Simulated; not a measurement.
**Na2CO3, one structure, two calculations**

Cell: a COD entry whose atoms were relaxed with PBE, the cell held.

Space group C2/m (No. 12); a = 8.8980, b = 5.2370, c = 5.9960 Å, β = 101.87°.

| site | Wyckoff | site symmetry | x | y | z |
| --- | --- | --- | --- | --- | --- |
| Na1 | 2a | 2/m | 0.0000 | 0.0000 | 0.0000 |
| Na2 | 2c | 2/m | 0.0000 | 0.0000 | 0.5000 |
| Na3 | 4i | m | 0.6701 | 0.0000 | 0.7439 |
| C | 4i | m | 0.6651 | 0.0000 | 0.2496 |
| O7 | 8j | 1 | 0.6022 | 0.7866 | 0.2897 |
| O11 | 4i | m | 0.7901 | 0.0000 | 0.1712 |

One atom of each set is listed; the run and its k-mesh use a cell of 12 atoms with edges of 5.16, 5.16, 6.00 Å.

First run. Level of theory: DFT, PBE, plane waves and PAW, scalar-relativistic, 420 eV cutoff, Γ-centred 5×5×4 k-points, Fermi–Dirac smearing 0.02 eV.

```
site  V_zz (10²¹ V/m²)     η
 Na1             -0.43  0.22
 Na2              0.82  0.03
 Na3              0.84  0.18
   C              2.64  0.00
  O7            -11.70  1.00
 O11            -12.16  0.95
```

Second run. The same atoms and settings, except that the functional is r2SCAN and the cutoff is 500 eV.

Question: Given the first result, estimate the second.

Answer: 

```tsv
site	V_zz	η	change of V_zz
Na1	-0.45	0.30	-0.02
Na2	0.84	0.02	+0.02
Na3	0.86	0.20	+0.02
C	3.13	0.00	+0.49
O7	-12.11	1.00	-0.41
O11	-12.53	0.96	-0.37
```

The largest change of V_zz is on C, from 2.64 to 3.13. In per cent, |V_zz| changes by +2 on Na, +18 on C, +3 to +4 on O (all sites that start above 0.5).

For the second run: The largest force is 0.4 eV/Å, so the atoms aren't at the calculated equilibrium and relaxing them would move these values.

Of two timed runs behind this (inputs of 12 atoms), the shorter took 36 s of wall time and the longer 58 s, on one thread of Arm Neoverse V1. Launch command: `dft run input.yaml --threads 1 --pin off --max-ram 2560MiB --backend cpu --events-out ev --progress --plain --runs-dir out`. The hosts were shared, and the program was a development build.
